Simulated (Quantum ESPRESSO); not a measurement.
# BaO (Fm-3m) in Quantum ESPRESSO: convergence with k mesh

Aim: find how far k mesh must go before the results for BaO settle, at PBEsol. This setting moves, with any that are tied to it; all else stays.

All numbers are computed with Quantum ESPRESSO 7.5; they aren't measurements. Logs are shortened: lines on timing, memory, paths and dates and some standing lists are left out, and cuts for length are marked.

**1. The crystal as given**

The structure is cubic, space group Fm-3m (No. 225). The conventional cell has a = 5.500 Å, b = 5.500 Å, c = 5.500 Å, α = 90.00°, β = 90.00°, γ = 90.00°. Around Ba (site symmetry m-3m) lie 6 O at 2.75 Å. O (site symmetry m-3m) is surrounded by 6 Ba at 2.75 Å.

**2. With k mesh 1 × 1 × 1**

pw.in reads:

```
&CONTROL
  calculation = 'scf'
  prefix = 'pwscf'
  outdir = './tmp'
  pseudo_dir = './pseudo'
  tprnfor = .true.
  tstress = .true.
  disk_io = 'nowf'
/
&SYSTEM
  ibrav = 0
  nat = 2
  ntyp = 2
  ecutwfc = 84
  nbnd = 14
  occupations = 'smearing'
  smearing = 'mp'
  degauss = 0.00734986
/
&ELECTRONS
  conv_thr = 4d-10
  electron_maxstep = 120
  mixing_beta = 0.5
/
ATOMIC_SPECIES
Ba   137.3270 Ba.upf
O     15.9990 O.upf
CELL_PARAMETERS angstrom
   0.0000000000    2.7500000000    2.7500000000
   2.7500000000    0.0000000000    2.7500000000
   2.7500000000    2.7500000000    0.0000000000
ATOMIC_POSITIONS crystal
Ba     0.0000000000    0.0000000000    0.0000000000
O      0.5000000000    0.5000000000    0.5000000000
K_POINTS automatic
1 1 1 0 0 0
```

Potentials or basis: PseudoDojo 0.4.1 SR PBEsol standard.

The run is started by

```
OMP_NUM_THREADS=1 pw.x -in pw.in > pw.out
```

Wall time 1.6 s (1 thread of Intel Xeon Platinum 8488C (Sapphire Rapids), shared host); peak memory 0.06 GiB.

What came out:

```yaml
Free_energy: -1208.8883 eV
Pressure: 34.2 GPa
Band_gap_on_the_k_mesh: 2.77 eV, direct
```

**3. With k mesh 2 × 2 × 2**

Edit pw.in of step 2 so:

```diff
@@ -35,2 +35,2 @@
 K_POINTS automatic
-1 1 1 0 0 0
+2 2 2 0 0 0
```

Potentials or basis: PseudoDojo 0.4.1 SR PBEsol standard.

The run is started by

```
OMP_NUM_THREADS=1 pw.x -in pw.in > pw.out
```

Wall time 3.7 s (1 thread of Intel Xeon Platinum 8488C (Sapphire Rapids), shared host); peak memory 0.06 GiB.

Results:

| Property | Result |
| --- | --- |
| Free energy | -1215.8260 eV |
| Pressure | 0.3 GPa |
| Band gap on the k mesh | 1.70 eV, direct |

**4. With k mesh 4 × 4 × 4**

Edit pw.in of step 3 so:

```diff
@@ -35,2 +35,2 @@
 K_POINTS automatic
-2 2 2 0 0 0
+4 4 4 0 0 0
```

The run is started by

```
OMP_NUM_THREADS=1 pw.x -in pw.in > pw.out
```

Run time: 6.8 s. Hardware: 1 thread of Intel Xeon Platinum 8488C (Sapphire Rapids), shared host; peak memory 0.06 GiB.

Results:

```yaml
Free_energy: -1215.9170 eV
Pressure: 0.4 GPa
Band_gap_on_the_k_mesh: 1.82 eV, direct
```

**5. With k mesh 5 × 5 × 5**

Edit pw.in of step 4 so:

```diff
@@ -35,2 +35,2 @@
 K_POINTS automatic
-4 4 4 0 0 0
+5 5 5 0 0 0
```

The run is started by

```
OMP_NUM_THREADS=1 pw.x -in pw.in > pw.out
```

Run time: 9.4 s. Hardware: 1 thread of Intel Xeon Platinum 8488C (Sapphire Rapids), shared host; peak memory 0.07 GiB.

Results:

```
Free energy            : -1215.9200 eV
Pressure               : 0.3 GPa
Band gap on the k mesh : 2.10 eV, indirect (least direct gap 2.27 eV)
```

**6. With k mesh 6 × 6 × 6**

Edit pw.in of step 5 so:

```diff
@@ -35,2 +35,2 @@
 K_POINTS automatic
-5 5 5 0 0 0
+6 6 6 0 0 0
```

Potentials or basis: PseudoDojo 0.4.1 SR PBEsol standard.

The run is started by

```
OMP_NUM_THREADS=1 pw.x -in pw.in > pw.out
```

Run time: 15 s. Hardware: 1 thread of Intel Xeon Platinum 8488C (Sapphire Rapids), shared host; peak memory 0.07 GiB.

The run converged. Its results:

```yaml
Free_energy: -1215.9205 eV
Pressure: 0.3 GPa
Band_gap_on_the_k_mesh: 1.83 eV, direct
```

**7. With k mesh 7 × 7 × 7**

Edit pw.in of step 6 so:

```diff
@@ -35,2 +35,2 @@
 K_POINTS automatic
-6 6 6 0 0 0
+7 7 7 0 0 0
```

The run is started by

```
OMP_NUM_THREADS=1 pw.x -in pw.in > pw.out
```

It took 17 s on 1 thread of Intel Xeon Platinum 8488C (Sapphire Rapids), shared host; peak memory 0.07 GiB.

Results (log left out):

| Quantity | Value |
| --- | --- |
| Free energy | -1215.9206 eV |
| Pressure | 0.3 GPa |
| Band gap on the k mesh | 1.97 eV, indirect (least direct gap 2.16 eV) |

**8. With k mesh 8 × 8 × 8**

Edit pw.in of step 7 so:

```diff
@@ -35,2 +35,2 @@
 K_POINTS automatic
-7 7 7 0 0 0
+8 8 8 0 0 0
```

The run is started by

```
OMP_NUM_THREADS=1 pw.x -in pw.in > pw.out
```

Wall time 20 s (1 thread of Intel Xeon Platinum 8488C (Sapphire Rapids), shared host); peak memory 0.08 GiB.

It converged, with:

```
Free energy            : -1215.9206 eV
Pressure               : 0.3 GPa
Band gap on the k mesh : 1.83 eV, direct
```

**9. With k mesh 10 × 10 × 10**

Edit pw.in of step 8 so:

```diff
@@ -35,2 +35,2 @@
 K_POINTS automatic
-8 8 8 0 0 0
+10 10 10 0 0 0
```

Potentials or basis: PseudoDojo 0.4.1 SR PBEsol standard.

The run is started by

```
OMP_NUM_THREADS=1 pw.x -in pw.in > pw.out
```

Wall time 34 s (1 thread of Intel Xeon Platinum 8488C (Sapphire Rapids), shared host); peak memory 0.1 GiB.

Results (log left out):

- Free energy: -1215.9206 eV
- Pressure: 0.3 GPa
- Band gap on the k mesh: 1.83 eV, direct

**10. With k mesh 11 × 11 × 11**

Edit pw.in of step 9 so:

```diff
@@ -35,2 +35,2 @@
 K_POINTS automatic
-10 10 10 0 0 0
+11 11 11 0 0 0
```

Potentials or basis: PseudoDojo 0.4.1 SR PBEsol standard.

The run is started by

```
OMP_NUM_THREADS=1 pw.x -in pw.in > pw.out
```

pw.out:

```text
This program is part of the open-source Quantum ESPRESSO suite
     for quantum simulation of materials; please cite
[... 9 lines left out ...]
     --------------------
     sticks:   dense  smooth     PW     G-vecs:    dense   smooth      PW
     Sum        1261    1261    367                29123    29123    4645

     Using Slab Decomposition

     bravais-lattice index     =            0
     lattice parameter (alat)  =       7.3493  a.u.
     unit-cell volume          =     280.6885 (a.u.)^3
     number of atoms/cell      =            2
     number of atomic types    =            2
     number of electrons       =        16.00
     number of Kohn-Sham states=           14
     kinetic-energy cutoff     =      84.0000  Ry
     charge density cutoff     =     336.0000  Ry
     scf convergence threshold =      4.0E-10
     mixing beta               =       0.5000
     number of iterations used =            8  plain     mixing
     Exchange-correlation= PBESOL
                           (   1   4  10   8   0   0   0)

     celldm(1)=   7.349310  celldm(2)=   0.000000  celldm(3)=   0.000000
     celldm(4)=   0.000000  celldm(5)=   0.000000  celldm(6)=   0.000000

     crystal axes: (cart. coord. in units of alat)
               a(1) = (   0.000000   0.707107   0.707107 )
               a(2) = (   0.707107   0.000000   0.707107 )
               a(3) = (   0.707107   0.707107   0.000000 )

     reciprocal axes: (cart. coord. in units 2 pi/alat)
               b(1) = ( -0.707107  0.707107  0.707107 )
               b(2) = (  0.707107 -0.707107  0.707107 )
               b(3) = (  0.707107  0.707107 -0.707107 )

     PseudoPot. # 1 for Ba read from file:
     Ba.upf
     Pseudo is Norm-conserving + core correction, Zval = 10.0
     Generated using ONCVPSP code by D. R. Hamann
     Using radial grid of 1936 points,  6 beta functions with:
                l(1) =   0
                l(2) =   0
                l(3) =   1
                l(4) =   1
                l(5) =   2
                l(6) =   2

     PseudoPot. # 2 for O  read from file:
     O.upf
     Pseudo is Norm-conserving + core correction, Zval =  6.0
     Generated using ONCVPSP code by D. R. Hamann
     Using radial grid of  936 points,  5 beta functions with:
                l(1) =   0
                l(2) =   0
                l(3) =   1
                l(4) =   1
                l(5) =   2

     atomic species   valence    mass     pseudopotential
     Ba               10.00   137.32700     Ba( 1.00)
     O                 6.00    15.99900     O ( 1.00)

     48 Sym. Ops., with inversion, found

   Cartesian axes

     site n.     atom                  positions (alat units)
         1        Ba     tau(   1) = (   0.0000000   0.0000000   0.0000000  )
         2        O      tau(   2) = (   0.7071068   0.7071068   0.7071068  )

     number of k points=    56  Methfessel-Paxton smearing, width (Ry)=  0.0073
                       cart. coord. in units 2pi/alat
        k(    1) = (   0.0000000   0.0000000   0.0000000), wk =   0.0015026
        k(    2) = (   0.0642824   0.0642824  -0.0642824), wk =   0.0120210
        k(    3) = (   0.1285649   0.1285649  -0.1285649), wk =   0.0120210
        k(    4) = (   0.1928473   0.1928473  -0.1928473), wk =   0.0120210
        k(    5) = (   0.2571297   0.2571297  -0.2571297), wk =   0.0120210
        k(    6) = (   0.3214122   0.3214122  -0.3214122), wk =   0.0120210
[... 48 lines left out ...]
        k(   55) = (  -0.0642824  -0.4499770   0.7071068), wk =   0.0360631
        k(   56) = (   0.0000000  -0.3856946   0.6428243), wk =   0.0360631

     Dense  grid:    29123 G-vectors     FFT dimensions: (  45,  45,  45)

     Initial potential from superposition of free atoms

     starting charge      15.9847, renormalised to      16.0000
     Starting wfcs are    9 randomized atomic wfcs +    5 random wfcs

     Self-consistent Calculation

     iteration #  1     ecut=    84.00 Ry     beta= 0.50
     Davidson diagonalization with overlap
     ethr =  1.00E-02,  avg # of iterations =  6.9

     total energy              =     -89.10810603 Ry
     estimated scf accuracy    <       0.66569142 Ry

     iteration #  2     ecut=    84.00 Ry     beta= 0.50
     Davidson diagonalization with overlap
     ethr =  4.16E-03,  avg # of iterations =  2.1

     total energy              =     -89.21568430 Ry
     estimated scf accuracy    <       0.78032935 Ry

     iteration #  3     ecut=    84.00 Ry     beta= 0.50
     Davidson diagonalization with overlap
     ethr =  4.16E-03,  avg # of iterations =  1.9

     negative rho (up, down):  7.873E-07 0.000E+00

     total energy              =     -89.35886391 Ry
     estimated scf accuracy    <       0.02227004 Ry

     iteration #  4     ecut=    84.00 Ry     beta= 0.50
     Davidson diagonalization with overlap
     ethr =  1.39E-04,  avg # of iterations =  3.0

     total energy              =     -89.36070904 Ry
     estimated scf accuracy    <       0.07172023 Ry
[... 40 lines left out ...]
     total energy              =     -89.36851526 Ry
     estimated scf accuracy    <          3.5E-09 Ry

     iteration # 11     ecut=    84.00 Ry     beta= 0.50
     Davidson diagonalization with overlap
     ethr =  2.17E-11,  avg # of iterations =  1.1

     End of self-consistent calculation

          k = 0.0000 0.0000 0.0000 (  3695 PWs)   bands (ev):

   -17.0463  -6.1539  -1.4800  -1.4800  -1.4800   8.3458   8.3458   8.3458
    12.2741  13.4483  13.4483  13.4483  15.7909  15.7909

          k = 0.0643 0.0643-0.0643 (  3668 PWs)   bands (ev):

   -17.0249  -6.2177  -1.5003  -1.4905  -1.4905   8.1512   8.2347   8.2347
    12.6430  13.3385  13.6046  13.6046  16.0132  16.0132

          k = 0.1286 0.1286-0.1286 (  3656 PWs)   bands (ev):
[... 96 lines left out ...]
   -16.7463  -6.8146  -2.1721  -1.7254  -1.6576   7.0238   7.3414   7.9946
    13.6665  14.5889  15.8967  16.6735  18.8144  20.3593

          k =-0.0643-0.3214 0.3214 (  3647 PWs)   bands (ev):

   -16.7955  -6.7347  -2.0845  -1.6429  -1.5722   7.0186   7.3174   8.2094
    13.2855  14.6891  15.1537  16.0704  18.3825  19.1490

          k = 0.0000-0.2571 0.2571 (  3655 PWs)   bands (ev):

   -16.8627  -6.6122  -1.9096  -1.5706  -1.5082   7.1546   7.4299   8.2923
    13.0125  14.3334  14.5178  15.6017  17.7514  17.8309

          k = 0.3857 0.0000-0.0000 (  3635 PWs)   bands (ev):

   -16.8407  -6.4890  -1.9040  -1.8526  -1.8526   7.4302   8.3934   8.3934
    11.4751  14.1772  16.0860  16.0860  16.7514  17.7955

          k = 0.4500 0.0643-0.0643 (  3632 PWs)   bands (ev):
[... 36 lines left out ...]
   -16.6914  -6.5066  -2.8824  -2.0267  -2.0065   8.0725   8.2090   8.6027
    11.4849  15.4914  16.0448  17.7632  18.3828  20.6711

          k =-0.0000-0.5143 0.5143 (  3648 PWs)   bands (ev):

   -16.6909  -6.6092  -2.7919  -1.9501  -1.9109   7.6818   7.8934   8.6104
    12.3407  15.0823  16.0113  17.2968  18.5082  20.2097

          k = 0.6428-0.0000 0.0000 (  3632 PWs)   bands (ev):

   -16.6938  -6.3727  -3.0136  -2.1014  -2.1014   8.5664   8.5664   8.6937
    10.6609  14.8515  17.7618  17.9534  18.5791  18.5791

          k =-0.0000-0.6428 0.6428 (  3644 PWs)   bands (ev):

   -16.6857  -6.3924  -3.0503  -2.0939  -2.0884   8.4331   8.4788   8.7721
    10.8462  15.0203  17.1079  17.9380  18.5437  19.7461

          k = 0.2571 0.1286 0.0000 (  3648 PWs)   bands (ev):

   -16.9197  -6.4664  -1.7398  -1.5984  -1.5111   7.3122   7.9131   8.3097
    12.5325  13.8036  14.5511  15.0310  16.6506  17.3894

          k = 0.3214 0.1928-0.0643 (  3648 PWs)   bands (ev):

   -16.8496  -6.6180  -1.8795  -1.6474  -1.5888   7.1763   7.5955   8.1946
    12.6286  14.4526  15.1318  15.7204  17.5225  18.0410

          k = 0.3857 0.2571-0.1286 (  3640 PWs)   bands (ev):
[... 26 lines left out ...]
   -16.7152  -6.7497  -2.3533  -2.0864  -1.6133   7.2003   7.7674   8.1060
    13.4899  14.1306  16.5859  16.8040  18.9116  20.3442

          k =-0.0643-0.3214 0.4500 (  3648 PWs)   bands (ev):

   -16.7391  -6.7405  -2.2961  -1.9679  -1.5821   7.1592   7.5263   8.2951
    13.2694  14.4005  16.2422  16.3318  18.5981  20.5782

          k = 0.0000-0.2571 0.3857 (  3644 PWs)   bands (ev):

   -16.7896  -6.6914  -2.1216  -1.8030  -1.5744   7.1842   7.4299   8.3415
    12.7900  14.6779  15.6155  15.9884  18.1871  19.2065

          k = 0.5143 0.1286 0.0000 (  3647 PWs)   bands (ev):

   -16.7415  -6.5292  -2.4777  -2.0934  -1.8652   8.0062   8.0900   8.4541
    11.3487  15.0298  16.4255  17.4204  17.6775  19.0105

          k =-0.1286-0.5143 0.6428 (  3657 PWs)   bands (ev):

   -16.7065  -6.5619  -2.6664  -2.2021  -1.7804   7.7743   8.3094   8.3717
    11.7599  15.2947  15.8771  17.6988  18.3955  20.3203

          k =-0.0643-0.4500 0.5785 (  3646 PWs)   bands (ev):

   -16.6929  -6.6197  -2.7018  -2.2143  -1.6889   7.4792   8.1324   8.4949
    12.5283  14.6327  16.0205  17.6129  18.6564  20.3815

          k = 0.0000-0.3857 0.5143 (  3647 PWs)   bands (ev):

   -16.7051  -6.6869  -2.5679  -2.1275  -1.6151   7.2644   7.8210   8.5008
    13.4982  13.8318  16.2034  17.0108  18.6749  20.1376

          k =-0.0643-0.5785 0.7071 (  3642 PWs)   bands (ev):

   -16.6914  -6.4396  -2.9474  -2.1890  -1.9402   8.1764   8.5255   8.6484
    11.0877  15.1693  16.4709  17.9986  18.5679  19.8893

          k =-0.0000-0.5143 0.6428 (  3653 PWs)   bands (ev):
[... 11 lines left out ...]
   -16.6982  -6.6481  -2.4590  -2.4483  -1.5704   7.3010   8.1935   8.3953
    13.0644  13.9538  16.0690  17.6779  18.7267  20.4264

          k =-0.0643-0.4500 0.7071 (  3657 PWs)   bands (ev):

   -16.6865  -6.5542  -2.7632  -2.4131  -1.6441   7.5312   8.5079   8.5404
    12.1965  14.6424  15.6778  18.5056  18.5305  20.6027

          k = 0.0000-0.3857 0.6428 (  3657 PWs)   bands (ev):

   -16.6834  -6.5856  -2.6857  -2.5063  -1.5665   7.3599   8.4392   8.5787
    12.9786  13.7455  15.8076  18.4691  18.6830  20.4484

     the Fermi energy is     9.3692 ev

!    total energy              =     -89.36851526 Ry
     estimated scf accuracy    <          9.1E-12 Ry
     smearing contrib. (-TS)   =       0.00000000 Ry
     internal energy E=F+TS    =     -89.36851526 Ry

     The total energy is F=E-TS. E is the sum of the following terms:
     one-electron contribution =      -9.31617810 Ry
     hartree contribution      =      14.16236945 Ry
     xc contribution           =     -21.63957345 Ry
     ewald contribution        =     -72.57513316 Ry

     convergence has been achieved in  11 iterations

     Forces acting on atoms (cartesian axes, Ry/au):

     atom    1 type  1   force =     0.00000000    0.00000000   -0.00000000
     atom    2 type  2   force =    -0.00000000    0.00000000    0.00000000

     Total force =     0.000000     Total SCF correction =     0.000000

     Computing stress (Cartesian axis) and pressure

          total   stress  (Ry/bohr**3)                   (kbar)     P=        3.39
   0.00002302   0.00000000   0.00000000            3.39        0.00        0.00
   0.00000000   0.00002302   0.00000000            0.00        3.39        0.00
   0.00000000   0.00000000   0.00002302            0.00        0.00        3.39

=------------------------------------------------------------------------------=
   JOB DONE.
=------------------------------------------------------------------------------=
```

Run time: 49 s. Hardware: 1 thread of Intel Xeon Platinum 8488C (Sapphire Rapids), shared host; peak memory 0.1 GiB.

What came out:

```
Free energy            : -1215.9206 eV
Pressure               : 0.3 GPa
Band gap on the k mesh : 1.89 eV, indirect (least direct gap 1.97 eV)
```

**11. Summary**

```
      k mesh  energy less the tightest run, at zero smearing (meV/atom)  pressure (GPa)  gap on the mesh (eV)  SCF cycles  CPU time (s)  peak memory (GiB)
   1 × 1 × 1                                                    3516.13           34.16                 2.772           9           1.6               0.06
   2 × 2 × 2                                                      47.31            0.26                 1.696          12           3.7               0.06
   4 × 4 × 4                                                       1.77            0.36                 1.825          11           6.8               0.06
   5 × 5 × 5                                                       0.27            0.34                 2.103          11           9.4               0.07
   6 × 6 × 6                                                       0.06            0.34                 1.831          11            15               0.07
   7 × 7 × 7                                                       0.01            0.34                 1.972          11            17               0.07
   8 × 8 × 8                                                       0.00            0.34                 1.831          11            20               0.08
10 × 10 × 10                                                       0.00            0.34                 1.831          11            34                0.1
11 × 11 × 11                                                       0.00            0.34                 1.889          11            49                0.1
```

Against the tightest run, the energy stays within 1 meV/atom from 5 × 5 × 5 on; the pressure stays within 0.1 GPa from 2 × 2 × 2 on. Not settled before the last step: the gap on the mesh (to 0.01 eV). Meshes of other sizes hit other points, so gaps and Fermi surfaces needn't settle smoothly. The tightest run that finished is the yardstick and may itself not be fully converged.

Caveats: this release of the barium file is off; this smearing can shift energies of a crystal with a gap; spin-orbit coupling is left out, which moves the levels of the heavy elements; an odd mesh through Γ misses points on the zone boundary, where band edges often lie.
